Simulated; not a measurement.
**Density of states of TiRu**

Space group Pm-3m (No. 221). a = 3.067 Å, b = 3.067 Å, c = 3.067 Å, α = 90.00°, β = 90.00°, γ = 90.00°
```tsv
atom	site	symmetry	x	y	z
Ti	1b	m-3m	0.5000	0.5000	0.5000
Ru	1a	m-3m	0.0000	0.0000	0.0000
```

The runs use the primitive cell with vectors (3.067, 0.000, 0.000), (0.000, 3.067, 0.000), (0.000, 0.000, 3.067) Å, to which the k mesh refers.

The cell is COD entry 1527977, as deposited and not checked against the literature; nothing was relaxed.

Computed with DFT, PBE, all-electron LAPW, scalar-relativistic.

Settings: a Γ-centred 13×13×13 k mesh, Fermi–Dirac smearing of 0.08 eV, basis error target 0.5 meV/atom, no spin polarisation.

Which of the resolved shells contributes most within 0.3 eV of the Fermi level?

Ti 3d, with 54 % of all states there; Ru 4d follows with 26 %.

Where is the centre of the filled Ru 4d states between -14 eV and the top of the filled states?

-2.88 eV from the Fermi level.

Tabulate the density of states.

States per eV and cell, averaged over 0.6 eV, from -7.6 to 1.2 eV, with energies (bin centres) from the Fermi level; empty bins are left out. The partial columns, the largest 4 alone, are projections on Löwdin-orthogonalised atomic shells (those that the program's projection atoms carry: the occupied ones and, for some elements, an empty d or f shell; other empty shells have no column), summed over atoms of an element. Weights on diffuse s and p shells depend on that basis and aren't pure angular character.
| E (eV) | total | Ru 4d | Ti 3d | Ru 5s | Ti 4s |
| --- | --- | --- | --- | --- | --- |
| -7.4 | 0.00 | 0.00 | 0.00 | 0.00 | 0.00 |
| -6.8 | 0.09 | 0.00 | 0.00 | 0.04 | 0.04 |
| -6.2 | 0.17 | 0.00 | 0.00 | 0.08 | 0.07 |
| -5.6 | 0.27 | 0.02 | 0.01 | 0.12 | 0.10 |
| -5.0 | 0.92 | 0.36 | 0.13 | 0.21 | 0.18 |
| -4.4 | 2.77 | 1.60 | 0.56 | 0.32 | 0.24 |
| -3.8 | 2.53 | 1.68 | 0.59 | 0.09 | 0.14 |
| -3.2 | 3.40 | 2.51 | 0.72 | 0.06 | 0.06 |
| -2.6 | 2.74 | 1.96 | 0.66 | 0.07 | 0.01 |
| -2.0 | 3.38 | 2.36 | 0.73 | 0.13 | 0.08 |
| -1.4 | 2.41 | 1.36 | 0.69 | 0.10 | 0.16 |
| -0.8 | 0.93 | 0.33 | 0.36 | 0.05 | 0.11 |
| -0.2 | 0.52 | 0.14 | 0.25 | 0.02 | 0.04 |
| 0.4 | 0.97 | 0.31 | 0.59 | 0.01 | 0.02 |
| 1.0 | 4.81 | 1.52 | 3.09 | 0.04 | 0.06 |

The run behind this (2 atoms in its input) took 12 s (wall time) on one thread (processor not recorded). The program was a development build.
